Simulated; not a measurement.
Input file:

```yaml
crystal:
  lattice:
    - [0.0, 2.8714010855, 2.8714010855]
    - [2.8714010855, 0.0, 2.8714010855]
    - [2.8714010855, 2.8714010855, 0.0]
  atoms:
    - { symbol: Si, position: [0.0, 0.0, 0.0] }
    - { symbol: Ge, position: [0.75, 0.75, 0.75] }
basis:
  ecutwfc: 420
kpoints:
  mp_grid: { grid: [12, 12, 12] }
hamiltonian:
  xc: pbesol
scf:
  occupations: { method: gaussian, width: 0.05 }
output:
  forces: true
  stress: true
  eigenvalues: true
  populations: true
```

Run as
```bash
dft run input.yaml --threads 1 --pin off --max-ram 1331MiB --backend cpu --events-out ev --progress --plain --runs-dir out
```

These are results of DFT PBEsol, scalar-relativistic, plane waves, PAW, not measurements.

Abridged output (iterations and final results):

```
SCF iter   1: F=—  HF=-4874.844953 eV  |F-HF|=—  |Δ(HF+E_count)|=         —  Δρ=3.42e-3  dr2=8.13e-3  ethr=1.77e-3  ⟨swp⟩=5.8  Hψ=5813  notcnv=0
SCF iter   2: F=—  HF=-4874.842937 eV  |F-HF|=—  |Δ(HF+E_count)|=   2.02e-3  Δρ=1.41e-3  dr2=1.07e-3  ethr=4.52e-5  ⟨swp⟩=1.4  Hψ=1560  notcnv=0
SCF iter   3: F=—  HF=-4874.842941 eV  |F-HF|=—  |Δ(HF+E_count)|=   3.79e-6  Δρ=3.81e-4  dr2=8.31e-5  ethr=5.93e-6  ⟨swp⟩=2.0  Hψ=1584  notcnv=0
SCF iter   4: F=—  HF=-4874.842889 eV  |F-HF|=—  |Δ(HF+E_count)|=   5.18e-5  Δρ=1.43e-4  dr2=7.34e-6  ethr=4.61e-7  ⟨swp⟩=2.0  Hψ=1582  notcnv=0
SCF iter   5: F=—  HF=-4874.842894 eV  |F-HF|=—  |Δ(HF+E_count)|=   4.55e-6  Δρ=4.64e-5  dr2=4.63e-7  ethr=4.08e-8  ⟨swp⟩=2.0  Hψ=1538  notcnv=0
SCF iter   6: F=-4874.842893 eV  HF=-4874.842893 eV  |F-HF|=8.42e-9  |Δ(HF+E_count)|=   4.24e-7  Δρ=6.93e-6  dr2=3.82e-8  ethr=5.56e-10  ⟨swp⟩=5.2  Hψ=4524  notcnv=0
SCF 1 converged in 6 iterations: F = -4874.842893 eV  dr2 = 3.82e-8
SCF converged after 6 iterations
Free energy (F): -4874.842893 eV
Harris-Foulkes:  -4874.842893 eV  (|F-HF|=8.42e-9)
Internal energy: -4874.842893 eV  (E = F + TS)
E sigma→0 (E₀):  -4874.842893 eV
Fermi energy:    6.422096 eV
--- Per-component energies (eV) ---
  E_band       = -172.007786
  E_kinetic    = 148.681059
  E_local      = -2724.598013  (includes V_loc(G=0)·N_el)
  E_nonlocal   = 445.433797
  E_hartree    = 1191.948094
  E_xc         = -128.143692
  E_vxc        = -109.614974  (∫ρ·V_xc dr)
  E_paw        = -2477.912506  (= ΣΔE_a)
  E_vpaw       = -315.813946  (= ΣTr[D̂ρ^β])
  E_aug_tail   = 0.000294  (compensation charges beyond the density's cutoff)
  E_ewald      = -1331.201423
  E_core_change = 0.949497  (= ΣΔE_core)
  E_smearing   =  0.000000  (= −TS)
--- Forces (eV/Å), atoms counted from 1 ---
  atom   1  Si     0.00000000     0.00000000     0.00000000
  atom   2  Ge     0.00000000     0.00000000     0.00000000
--- Stress (GPa, compression-positive) ---
       -6.800045       0.000000       0.000000
        0.000000      -6.800045       0.000000
        0.000000       0.000000      -6.800045
  P = ⅓ Tr σ = -6.8000 GPa (-68.000 kbar)
--- Band table (eV; the first three rows and the last of 72) ---
  k-point 0: bands = ["-18.1114", "-18.1114", "-18.1114", "-18.0917", "-18.0917", "-5.5010", "6.1925", "6.1925", "6.1925", "6.7597", "8.6481", "8.6481", "8.6481"]
  k-point 1: bands = ["-18.1114", "-18.1112", "-18.1112", "-18.0916", "-18.0916", "-5.4215", "4.9728", "6.0540", "6.0540", "7.4444", "8.8418", "8.8418", "9.0198"]
  k-point 2: bands = ["-18.1114", "-18.1105", "-18.1105", "-18.0916", "-18.0916", "-5.1863", "3.4658", "5.7544", "5.7544", "7.4102", "9.2549", "9.2549", "10.2118"]
  k-point 71: bands = ["-18.1121", "-18.1077", "-18.1037", "-18.0930", "-18.0900", "-2.1862", "-1.2858", "2.6877", "2.7438", "10.1612", "10.5142", "10.6188", "10.6744"]
--- Löwdin populations: 2 sites ---
  site symbol q [e]
     0     Si      3.8949
     1     Ge     14.0547
  spilling = 0.002803 (of n_electrons = 18.000000)
```

The run converged.

Run time: the PBEsol single point behind this (2 atoms in its input) needed 11 s of wall time on one thread (processor not recorded). The program was a development build.
